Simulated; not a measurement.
Structure from Materials Project entry mp-570632 (possibly hypothetical), not relaxed further. The listed cell was then made from it by scaling, straining or moving an atom.

An input for ScBi: DFT, r2SCAN, all-electron LAPW, scalar-relativistic.

```yaml
crystal:
  lattice:
    - [0.0, 2.9713883097, 2.9713883097]
    - [2.9713883097, 0.0, 2.9713883097]
    - [2.9713883097, 2.9713883097, 0.0]
  atoms:
    - { symbol: Sc, position: [0.5, 0.5, 0.5] }
    - { symbol: Bi, position: [0.0, 0.0, 0.0] }
kpoints:
  mp_grid: { grid: [10, 10, 10] }
scf:
  occupations: { method: fermi_dirac, width: 0.08 }
hamiltonian:
  xc: r2scan
  pseudopotentials: { kind: all_electron, lapw: { basis_error: 0.0005 } }
output:
  forces: true
  stress: true
  eigenvalues: true
```

Set-up and iterations as logged by the program (the results part is left out, to be predicted):

```
LAPW: plane waves up to 7.742 Å⁻¹, error target 5.0e-4 eV per atom; small_component_spin mean_spin; Sc in spheres of 1.433 Å, 11 of its electrons in bands, Dirac shells []; Bi in spheres of 1.539 Å, 37 of its electrons in bands, Dirac shells []
Engine: dft
Pseudopotentials: kind: all_electron
Pseudopotential: Sc, LAPW, valence charge 11, Koelling and Harmon's equation, gaussian nucleus
Pseudopotential: Bi, LAPW, valence charge 37, Koelling and Harmon's equation, gaussian nucleus
Functional definition: r2SCAN
  parameter k0 = 0.174
  parameter k1 = 0.065
  parameter a1 = 4.9479
  exchange = r2scan_x(k0 = k0, k1 = k1, a1 = a1)
  correlation = r2scan_c
Crystal: 2 atoms, lattice volume = 52.470 Å³
Basis set: ecut = 228.39183650415436 eV, 411 PW (Γ), exchange–correlation at level 3
Bands: 29, of which v1, the nominal top of the filled ones, is band 24 counted from 1 (23 counted from 0)
Symmetry: 48 space group operations
Space group: Fm-3m (ITA 225), of the structure as read, at distance tolerance 3.7e-5 Å
k-points: 47 of 1000
Non-local potential: Sc, projectors of the file, none
Non-local potential: Bi, projectors of the file, none
Initial density: superposition of atomic densities (chi_scale 0.1, normalization cell, long waves kept (reshape's long-wave potential 0.00 eV rms))
Initial wavefunctions: plane waves of lowest kinetic energy (no species holds an atomic orbital)
Functional: x = r2scan, c = r2scan; τ floored in thin density (d = 2e-4 eV/Å³)
iter 1 solved again at ethr=8.93e-4 eV; its pass at ethr=1.00e-1 eV (dr2=4.29e-1 eV) is discarded
SCF iter   1: F=—  HF=-606578.704330 eV  |F-HF|=—  |Δ(HF+E_count)|=         —  Δρ=2.07e-2  dr2=4.29e-1  dr2_τ=8.42e-1  ethr=8.93e-4  ⟨swp⟩=2.1  Hψ=8519  notcnv=0
SCF iter   2: F=—  HF=-606578.696315 eV  |F-HF|=—  |Δ(HF+E_count)|=   8.02e-3  Δρ=1.16e-2  dr2=1.24e-1  dr2_τ=7.27e-2  ethr=8.93e-4  ⟨swp⟩=2.2  Hψ=4242  notcnv=0
SCF iter   3: F=—  HF=-606578.772668 eV  |F-HF|=—  |Δ(HF+E_count)|=   7.64e-2  Δρ=9.85e-3  dr2=1.04e-1  dr2_τ=1.41e-2  ethr=2.57e-4  ⟨swp⟩=2.0  Hψ=4026  notcnv=0
iter 4 solved again at ethr=6.29e-6 eV; its pass at ethr=2.17e-4 eV (dr2=3.02e-3 eV) is discarded
SCF iter   4: F=—  HF=-606578.800445 eV  |F-HF|=—  |Δ(HF+E_count)|=   2.78e-2  Δρ=2.36e-3  dr2=3.04e-3  dr2_τ=3.37e-2  ethr=6.29e-6  ⟨swp⟩=2.0  Hψ=6704  notcnv=0
SCF iter   5: F=—  HF=-606578.799005 eV  |F-HF|=—  |Δ(HF+E_count)|=         —  Δρ=1.32e-3  dr2=1.80e-3  dr2_τ=5.49e-2  ethr=6.29e-6  ⟨swp⟩=2.7  Hψ=4073  notcnv=0
the basis was enlarged: its passes take 1.3 MiB over the memory plan, 1 of 1 planned eigensolver slots
SCF iter   6: F=—  HF=-606578.798026 eV  |F-HF|=—  |Δ(HF+E_count)|=   9.79e-4  Δρ=5.97e-4  dr2=3.09e-4  dr2_τ=8.16e-3  ethr=3.74e-6  ⟨swp⟩=2.0  Hψ=4009  notcnv=0
SCF iter   7: F=—  HF=-606578.798008 eV  |F-HF|=—  |Δ(HF+E_count)|=   1.80e-5  Δρ=3.41e-4  dr2=9.25e-5  dr2_τ=1.02e-4  ethr=6.43e-7  ⟨swp⟩=2.0  Hψ=4009  notcnv=0
SCF iter   8: F=—  HF=-606578.798028 eV  |F-HF|=—  |Δ(HF+E_count)|=   1.95e-5  Δρ=7.12e-5  dr2=3.79e-6  dr2_τ=2.32e-7  ethr=1.93e-7  ⟨swp⟩=3.0  Hψ=4089  notcnv=0
SCF iter   9: F=—  HF=-606578.798028 eV  |F-HF|=—  |Δ(HF+E_count)|=   5.39e-7  Δρ=1.91e-5  dr2=3.59e-7  dr2_τ=1.38e-8  ethr=7.89e-9  ⟨swp⟩=3.0  Hψ=4184  notcnv=0
SCF iter  10: F=—  HF=-606578.798028 eV  |F-HF|=—  |Δ(HF+E_count)|=   2.64e-8  Δρ=8.74e-6  dr2=8.09e-8  dr2_τ=1.04e-7  ethr=7.49e-10  ⟨swp⟩=2.0  Hψ=4010  notcnv=0
SCF iter  11: F=-606578.798028 eV  HF=-606578.798028 eV  |F-HF|=1.28e-9  |Δ(HF+E_count)|=   7.33e-9  Δρ=1.80e-6  dr2=2.39e-9  dr2_τ=4.55e-9  ethr=1.69e-10  ⟨swp⟩=2.0  Hψ=4010  notcnv=0
```

Task: What pressure will this run report?

Result: 2.29 GPa (positive in compression).

The run behind this (2 atoms in its input) took 19 s (wall time) on one thread (processor not recorded). The program was a development build.
